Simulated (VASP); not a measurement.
# GaAs (P6_3mc) in VASP: settings compared, part 3 of 3

VASP 6.6.1.

## Step 6: Band structure, PBE

Contents of POSCAR:

```
GaAs
1.0
    3.9935904432      0.0000000000      0.0000000000
   -1.9967952216      3.4585507761      0.0000000000
    0.0000000000      0.0000000000      6.5861091900
As Ga
2 2
Direct
    0.6666666667      0.3333333333      0.8740159000
    0.3333333333      0.6666666667      0.3740159000
    0.6666666667      0.3333333333      0.4999841000
    0.3333333333      0.6666666667      0.9999841000
```

Contents of INCAR.step1:

```
SYSTEM = GaAs
PREC = Accurate
ENCUT = 520
EDIFF = 1E-6
ISMEAR = -1
SIGMA = 0.05
LREAL = .False.
LASPH = .True.
NELM = 60
ALGO = Normal
ISIF = 2
LWAVE = .False.
LCHARG = .True.
GGA = PE
```

Contents of KPOINTS.step1:

```
regular mesh
0
Gamma
  8 8 4
  0 0 0
```

Contents of INCAR.step2:

```
SYSTEM = GaAs
PREC = Accurate
ENCUT = 520
EDIFF = 1E-6
ISMEAR = 0
SIGMA = 0.05
LREAL = .False.
LASPH = .True.
NELM = 60
ALGO = Normal
ISIF = 2
LWAVE = .False.
LCHARG = .False.
GGA = PE
ICHARG = 11
```

Contents of KPOINTS.step2:

```
path GMKGALHA,LM,KH
20
line-mode
reciprocal
 0.0000000000  0.0000000000  0.0000000000  G
 0.5000000000  0.0000000000  0.0000000000  M

 0.5000000000  0.0000000000  0.0000000000  M
 0.3333333333  0.3333333333  0.0000000000  K

 0.3333333333  0.3333333333  0.0000000000  K
 0.0000000000  0.0000000000  0.0000000000  G

 0.0000000000  0.0000000000  0.0000000000  G
 0.0000000000  0.0000000000  0.5000000000  A

 0.0000000000  0.0000000000  0.5000000000  A
 0.5000000000  0.0000000000  0.5000000000  L

 0.5000000000  0.0000000000  0.5000000000  L
 0.3333333333  0.3333333333  0.5000000000  H

 0.3333333333  0.3333333333  0.5000000000  H
 0.0000000000  0.0000000000  0.5000000000  A

 0.5000000000  0.0000000000  0.5000000000  L
 0.5000000000  0.0000000000  0.0000000000  M

 0.3333333333  0.3333333333  0.0000000000  K
 0.3333333333  0.3333333333  0.5000000000  H
```

Potentials or basis: VASP PAW PBE potentials, release 64 (As, Ga_d).

Started as:

```bash
cat potpaw_PBE.64/As/POTCAR potpaw_PBE.64/Ga_d/POTCAR > POTCAR
cp INCAR.step1 INCAR
cp KPOINTS.step1 KPOINTS
mpirun -np 1 vasp_std > vasp.out
cp INCAR.step2 INCAR
cp KPOINTS.step2 KPOINTS
mpirun -np 1 vasp_std > vasp.out
```

OUTCAR:

```text
SYSTEM = GaAs
   PREC = Accurate
   ENCUT = 520
   EDIFF = 1E-6
   ISMEAR = 0
   LREAL = .False.
   LASPH = .True.
   NELM = 60
   ISIF = 2
   GGA = PE
   ICHARG = 11

 ion  position               nearest neighbor table
   1  0.667  0.333  0.874-   4 2.45   4 2.45   4 2.45   3 2.46
   2  0.333  0.667  0.374-   3 2.45   3 2.45   3 2.45   4 2.46
   3  0.667  0.333  0.500-   2 2.45   2 2.45   2 2.45   1 2.46
   4  0.333  0.667  1.000-   1 2.45   1 2.45   1 2.45   2 2.46

  LATTYP: Found a hexagonal cell.
 ALAT       =     3.9935904432
 C/A-ratio  =     1.6491699096

  Lattice vectors:

 A1 = (   3.9935904432,   0.0000000000,   0.0000000000)
 A2 = (  -1.9967952216,   3.4585507761,   0.0000000000)
 A3 = (   0.0000000000,   0.0000000000,   6.5861091900)

Analysis of symmetry for initial positions (statically):
=====================================================================
 Subroutine PRICEL returns:
 Original cell was already a primitive cell.

 Routine SETGRP: Setting up the symmetry group for a
 hexagonal supercell.

 Subroutine GETGRP returns: Found 12 space group operations
 (whereof  6 operations were pure point group operations)
 out of a pool of 24 trial point group operations.

The static configuration has the point symmetry C_3v.
 The point group associated with its full space group is C_6v.

Analysis of symmetry for dynamics (positions and initial velocities):
=====================================================================
 Subroutine PRICEL returns:
 Original cell was already a primitive cell.

 Routine SETGRP: Setting up the symmetry group for a
 hexagonal supercell.

 Subroutine GETGRP returns: Found 12 space group operations
 (whereof  6 operations were pure point group operations)
 out of a pool of 24 trial point group operations.

The dynamic configuration has the point symmetry C_3v.
 The point group associated with its full space group is C_6v.

 Subroutine INISYM returns: Found 12 space group operations
 (whereof  6 operations are pure point group operations),
 and found     1 'primitive' translations

----------------------------------------------------------------------------------------

                                     Primitive cell

  volume of cell :      90.9676

  direct lattice vectors                    reciprocal lattice vectors
     3.993590443  0.000000000  0.000000000     0.250401240  0.144569223  0.000000000
    -1.996795222  3.458550776  0.000000000     0.000000000  0.289138447  0.000000000
     0.000000000  0.000000000  6.586109190     0.000000000  0.000000000  0.151834713

  length of vectors
     3.993590443  3.993590443  6.586109190     0.289138447  0.289138447  0.151834713

  position of ions in fractional coordinates (direct lattice)
     0.666666667  0.333333333  0.874015900
     0.333333333  0.666666667  0.374015900
     0.666666667  0.333333333  0.499984100
     0.333333333  0.666666667  0.999984100

  ion indices of the primitive-cell ions
   primitive index   ion index
                 1           1
                 2           2
                 3           3
[... 16 lines left out ...]
    0.500000  0.000000  0.500000  ...  0.500000  0.000000  0.000000
    0.333333  0.333333  0.000000  ...  0.333333  0.333333  0.500000

 Generated    20 points on each line segment, for a total of    180 k-points:

 Following reciprocal coordinates:
            Coordinates               Weight
  0.000000  0.000000  0.000000      0.005556
  0.026316  0.000000  0.000000      0.005556
  0.052632  0.000000  0.000000      0.005556
  0.078947  0.000000  0.000000      0.005556
  0.105263  0.000000  0.000000      0.005556
  0.131579  0.000000  0.000000      0.005556
[... 16 lines left out ...]
  0.482456  0.035088  0.000000      0.005556
  0.473684  0.052632  0.000000      0.005556
 [... further k-points ...]
   k-points           NKPTS =    180   k-points in BZ     NKDIM =    180   number of bands    NBANDS=     22
   number of dos      NEDOS =    301   number of ions     NIONS =      4
   total plane-waves  NPLWV =  45000
   dimension x,y,z NGX =    30 NGY =   30 NGZ =   50
   dimension x,y,z NGXF=    60 NGYF=   60 NGZF=  100
   ions per type =               2   2
   NGX,Y,Z   is equivalent  to a cutoff of  12.49, 12.49, 12.62 a.u.
   NGXF,Y,Z  is equivalent  to a cutoff of  24.98, 24.98, 25.24 a.u.
 SYSTEM =  GaAs
   PREC   = accura    normal or accurate (medium, high low for compatibility)
   ISTART =      0    job   : 0-new  1-cont  2-samecut
   ICHARG =     11    charge: 1-file 2-atom 10-const
   ISPIN  =      1    spin polarized calculation?
   LNONCOLLINEAR =      F non collinear calculations
   LSORBIT =      F    spin-orbit coupling
   LASPH  =      T    aspherical Exc in radial PAW
   ENCUT  =  520.0 eV  38.22 Ry    6.18 a.u.   7.43  7.43 12.25*2*pi/ulx,y,z
   NELM   =     60;   NELMIN=  2; NELMDL=  0     # of ELM steps
   EDIFF  = 0.1E-05   stopping-criterion for ELM
   LREAL  =      F    real-space projection
   EDIFFG = 0.1E-04   stopping-criterion for IOM
   NSW    =      0    number of steps for IOM
   IBRION =     -1    ionic relax: 0-MD 1-quasi-New 2-CG
   NFREE  =      0    steps in history (QN), initial steepest desc. (CG)
   ISIF   =      2    stress and relaxation
   ISYM   =      2    0-nonsym 1-usesym 2-fastsym
   POTIM  = 0.5000    time-step for ionic-motion
   TEBEG  =    0.0;   TEEND  =   0.0 temperature during run
   PSTRESS=    0.0 pullay stress
   NELECT =      36.0000    total number of electrons
   NUPDOWN=      -1.0000    fix difference up-down
   EMIN   =  10.00;   EMAX   =-10.00  energy-range for DOS
   EFERMI =   0.00;   METHOD = LEGACY
   ISMEAR =     0;   SIGMA  =   0.05  broadening in eV -4-tet -1-fermi 0-gaus
   EFERMI_NEDOS =   21; number of points for ismear=-14 and -15
   IALGO  =     38    algorithm
   IMIX   =      4    mixing-type and parameters
     AMIX     =   0.40;   BMIX     =  1.00
     AMIX_MAG =   1.60;   BMIX_MAG =  1.00
  volume/ion in A,a.u.               =      22.74       153.47
  Fermi-wavevector in a.u.,A,eV,Ry     =   1.201933  2.271323 19.655549  1.444642
  Thomas-Fermi vector in A             =   2.337728
   LORBIT       =      0    0 simple, 1 ext, 2 COOP (PROOUT), +10 PAW based schemes
   GGA     = PE    functional components
   LHFCALC =     F    Hartree Fock is set to
   AEXX    =    0.0000 exact exchange contribution
   IVDW    =     0    specifies the selected vdW correction
   LEPSILON=     F    determine dielectric tensor
   LRPA    =     F    only Hartree local field effects (RPA)
 non-spin polarized calculation
 Gauss-broadening in eV      SIGMA  =   0.05
  energy-cutoff  :      520.00
  volume of cell :       90.97
 maximum number of plane-waves:      2485
 NGX is ok and might be reduce to    30

 number of electron      35.9999964 magnetization

 Free energy of the ion-electron system (eV)
  ---------------------------------------------------
  ext. energy  EPLUGINS =         0.00000000
  ---------------------------------------------------
  free energy    TOTEN  =       -14.99064212 eV

  energy without entropy =      -14.99064212  energy(sigma->0) =      -14.99064212

 E-fermi :   4.2213     XC(G=0):  -9.5523

 val. band max:        3.9674907108   @ k =   0.0000   0.0000   0.0000
 cond. band min:       4.4384404878   @ k =   0.0000   0.0000   0.0000
 fundamental gap:      0.4709497770
 Fermi energy:         4.2213022445

 k-point     1 :       0.0000    0.0000    0.0000
  band No.  band energies     occupation
      1     -11.0101      2.00000
      2     -10.9334      2.00000
      3     -10.9303      2.00000
      4     -10.9303      2.00000
      5     -10.9179      2.00000
      6     -10.9179      2.00000
[... 589 lines left out ...]
     21       7.5598      0.00000
     22       8.6354      0.00000

 [... further k-points ...]

------------------------ aborting loop because EDIFF is reached ----------------------------------------

  FORCE on cell =-STRESS in cart. coord.  units (eV):
  Direction    XX          YY          ZZ          XY          YZ          ZX
  --------------------------------------------------------------------------------------
  -------------------------------------------------------------------------------------
  Total        3.9397229      3.9397229      1.5600166      0.0000000     -0.0000000     -0.0000000
  in kB       69.3888449     69.3888449     27.4759805      0.0000000     -0.0000000     -0.0000000
  external PRESSURE =      55.4178901 kB  Pullay stress =       0.0000000 kB

 VOLUME and BASIS-vectors are now :
 -----------------------------------------------------------------------------
  energy-cutoff  :      520.00
  volume of cell :       90.97
      direct lattice vectors                 reciprocal lattice vectors
     3.993590443  0.000000000  0.000000000     0.250401240  0.144569223  0.000000000
    -1.996795222  3.458550776  0.000000000     0.000000000  0.289138447  0.000000000
     0.000000000  0.000000000  6.586109190     0.000000000  0.000000000  0.151834713

 POSITION                                       TOTAL-FORCE (eV/Angst)
 -----------------------------------------------------------------------------------
      1.99680      1.15285      5.75636        -0.000000      0.000000     -0.210986
     -0.00000      2.30570      2.46331         0.000000     -0.000000     -0.210986
      1.99680      1.15285      3.29295        -0.000000     -0.000000      0.210986
     -0.00000      2.30570      6.58600         0.000000      0.000000      0.210986
 -----------------------------------------------------------------------------------
    total drift:                               -0.000000     -0.000000     -0.051516

  FREE ENERGIE OF THE ION-ELECTRON SYSTEM (eV)
  ---------------------------------------------------
  free  energy   TOTEN  =       -14.9906421166 eV

  energy  without entropy=      -14.9906421166  energy(sigma->0) =      -14.99064212
```

Run time: 2.3 min. Hardware: 1 thread of AMD EPYC 9R45 (Zen 5), shared host; peak memory 0.41 GiB.

What came out:

```yaml
Band_gap_on_the_k_mesh: 0.47 eV, direct
Band_gap_along_the_path: 0.47 eV, direct
```

Levels at the corners of the path, in eV from the valence-band top:
```csv
point,band 14,band 15,band 16,band 17,band 18,band 19,band 20,band 21,band 22
Γ,-1.25,-1.25,-0.18,0.00,0.00,0.47,0.70,3.48,3.48
M,-5.85,-4.11,-2.72,-2.42,-1.22,1.32,2.29,3.79,4.55
M,-5.85,-4.11,-2.72,-2.42,-1.22,1.32,2.29,3.79,4.55
K,-6.29,-4.53,-3.07,-3.07,-2.83,2.22,4.70,4.70,6.29
K,-6.29,-4.53,-3.07,-3.07,-2.83,2.22,4.70,4.70,6.29
Γ,-1.25,-1.25,-0.18,0.00,0.00,0.47,0.70,3.48,3.48
Γ,-1.25,-1.25,-0.18,0.00,0.00,0.47,0.70,3.48,3.48
A,-4.27,-0.71,-0.71,-0.71,-0.71,1.43,1.43,4.29,4.29
A,-4.27,-0.71,-0.71,-0.71,-0.71,1.43,1.43,4.29,4.29
L,-6.74,-2.21,-2.21,-2.10,-2.10,1.28,1.28,2.91,2.91
L,-6.74,-2.21,-2.21,-2.10,-2.10,1.28,1.28,2.91,2.91
H,-6.73,-3.85,-3.85,-1.75,-1.75,2.04,2.04,4.73,4.73
H,-6.73,-3.85,-3.85,-1.75,-1.75,2.04,2.04,4.73,4.73
A,-4.27,-0.71,-0.71,-0.71,-0.71,1.43,1.43,4.29,4.29
L,-6.74,-2.21,-2.21,-2.10,-2.10,1.28,1.28,2.91,2.91
M,-5.85,-4.11,-2.72,-2.42,-1.22,1.32,2.29,3.79,4.55
K,-6.29,-4.53,-3.07,-3.07,-2.83,2.22,4.70,4.70,6.29
H,-6.73,-3.85,-3.85,-1.75,-1.75,2.04,2.04,4.73,4.73
```

Caveat: the log is that of the step along the path at fixed density, whose energy, stress, charges and moments have no meaning. A hybrid or GW would open this gap; PBE tends to underestimate it.

## Step 7: The reference run

An earlier run on the cell as given: functional PBEsol; potentials or basis VASP PAW PBE potentials, release 64 (As, Ga_d); cutoff 520 eV; k mesh 8 × 8 × 4; occupations fermi-dirac, width 0.05 eV; no spin polarisation.

* Pressure: -0.2 GPa
* Largest force: 0.007 eV/Å
* Band gap on the k mesh: 0.41 eV, direct

## Step 8: Overview

| task | level | potentials or basis | spin | k mesh | cutoff (eV) | ladder | gap on the mesh (eV) | pressure (GPa) | largest force (eV/Å) |
| --- | --- | --- | --- | --- | --- | --- | --- | --- | --- |
| band structure | LDA | VASP PAW LDA potentials, release 64 (As, Ga_d) | off | 8 × 8 × 4 | 520 | - | 0.29 | - | - |
| band structure | LDA | VASP PAW LDA potentials, release 64 (As, Ga_d) | SOC, no magnetisation | 6 × 6 × 3 | 520 | - | - | - | - |
| band structure | PBEsol | VASP PAW PBE potentials, release 64 (As, Ga_d) | off | 8 × 8 × 4 | 520 | - | 0.41 | -0.2 | 0.01 |
| band structure | PBE | VASP PAW PBE potentials, release 64 (As, Ga) | off | 8 × 8 × 4 | 500 | - | 0.53 | - | - |
| band structure | PBE | VASP PAW PBE potentials, release 64 (As, Ga_d) | off | 8 × 8 × 4 | 520 | - | 0.47 | - | - |
| single point | PBEsol | VASP PAW PBE potentials, release 64 (As, Ga_d) | off | 8 × 8 × 4 | 520 | free | 0.41 | -0.2 | 0.01 |

Alike in all rows: cell as given; smearing fermi-dirac 0.05 eV.

Caveats: the PAW data sets were made with another functional, which shifts forces and pressure a little (some runs).

Absolute energies hang on the potentials; compare differences alone.
